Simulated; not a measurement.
## CsBr (distorted cell): a single point

Run with an electronic-structure code, Python API.

`POSCAR_csbr`
```text
CsBr
1.0
   4.28600000    0.00000000    0.00000000
   0.00000000    4.28600000    0.00000000
   0.00000000    0.00000000    4.28600000
Cs Br
1 1
Direct
   0.96272000    0.99994000    0.01302000
   0.52599000    0.46987000    0.46182000
```

`run_scf.py`:
```python
"""Self-consistent field of CsBr at the given structure, atoms off their sites."""

import warnings

import dft as az
from ase.io import read
import numpy as np

warnings.simplefilter("ignore", az.DeckWarning)

atoms = read("POSCAR_csbr", format="vasp")
crystal = az.Crystal.from_ase(atoms)

# functional, basis and sampling
calculation = (
    crystal.calculation()
    .functional("r2scan")
    .basis(23 * az.Ha)
    .kpoints(3)
    .occupations("fixed")
    .density()
    .cutoff_correction(900)
)
res = calculation.run(threads=1)
summary = res.report

print("%-22s %14.5f eV" % ("F = E - TS", summary["free_energy_ev"]))
print("%-22s %14.5f eV" % ("E", summary["internal_energy_ev"]))
print("%-22s %14.5f eV" % ("Harris-Foulkes", summary["harris_foulkes_ev"]))
print("%-22s %14.5f eV" % ("Fermi level", summary["fermi_energy_ev"]))

rho = res.density()
total = sum(ch.density_e_per_ang3 for ch in rho.channels[:2]) if len(rho.channels) < 3 else rho.channels[0].density_e_per_ang3
print("grid", rho.dims, "electrons", round(float(total.mean() * rho.cell_volume_ang3), 4))
print(f"density range {total.min():.4f} to {total.max():.4f} e/A^3")
print(np.array2string(total[:: max(rho.dims[0] // 8, 1), :: max(rho.dims[1] // 8, 1), 0], precision=3, suppress_small=True))

# estimate of what a larger basis would gain, without a second SCF
estimate = summary.get("cutoff_correction")
if estimate:
    print("towards {} eV the energy would change by {:.2f} meV/atom".format(estimate["reference_ecutwfc_ev"], 1000 * estimate["energy_ev"] / len(res.lattice.sites)))

print(calculation.to_python())
```

`python run_scf.py` gives:
```text
F = E - TS                -8482.74899 eV
E                         -8482.74899 eV
Harris-Foulkes            -8482.74899 eV
Fermi level                   2.74148 eV
grid (36, 36, 36) electrons 16.0
density range -0.0543 to 1.1912 e/A^3
[[0.061 0.911 0.81  0.151 0.025 0.025 0.152 0.809 0.904]
 [1.12  1.091 0.467 0.091 0.019 0.019 0.092 0.47  1.093]
 [0.523 0.368 0.136 0.037 0.016 0.016 0.037 0.137 0.371]
 [0.082 0.063 0.034 0.022 0.02  0.019 0.019 0.032 0.062]
 [0.018 0.018 0.019 0.024 0.028 0.026 0.019 0.015 0.016]
 [0.044 0.036 0.027 0.027 0.031 0.028 0.022 0.023 0.035]
 [0.296 0.208 0.084 0.035 0.027 0.025 0.032 0.084 0.21 ]
 [1.106 0.882 0.324 0.071 0.024 0.023 0.07  0.327 0.887]
 [0.411 1.048 0.726 0.135 0.025 0.025 0.136 0.726 1.043]]
towards 900.0 eV the energy would change by -0.58 meV/atom
(
    az.Lattice.of(((4.286, 0.0, 0.0), (0.0, 4.286, 0.0), (0.0, 0.0, 4.286)))
    .atom("Cs", (0.9627199999999999, 0.9999400000000002, 0.01302))
    .atom("Br", (0.52599, 0.46987, 0.46182))
    .calculation()
    .basis(cutoff=625.861883657724)
    .kpoints(3, 3, 3)
    .functional("r2scan")
    .occupations(method="fixed")
    .density()
    .cutoff_correction(reference_cutoff=900.0)
)
```

What to keep in mind:
- Total energies depend on the potentials; only differences at equal settings carry meaning.
- The Fermi level of a run with fixed occupations marks the highest occupied state on its mesh, not mid-gap.
- Energy and stress may still move on a finer k-point mesh.
- Only differences from the Fermi energy are physical; the zero of the scale is a convention.
- Of the deposited cell: the entry's cell lengths or inner coordinates differ somewhat from later room-temperature determinations.
- Grid values close to the nuclei reflect the PAW or pseudopotential construction, not the all-electron fields.
- The cell is a database structure, distorted on purpose.
- Wall time of the script: 9.4 s on 1 thread of Arm Neoverse V1, with other jobs on the host, peak memory 0.54 GiB.

(Lines on the test bed's own set-up are left out of the output.)
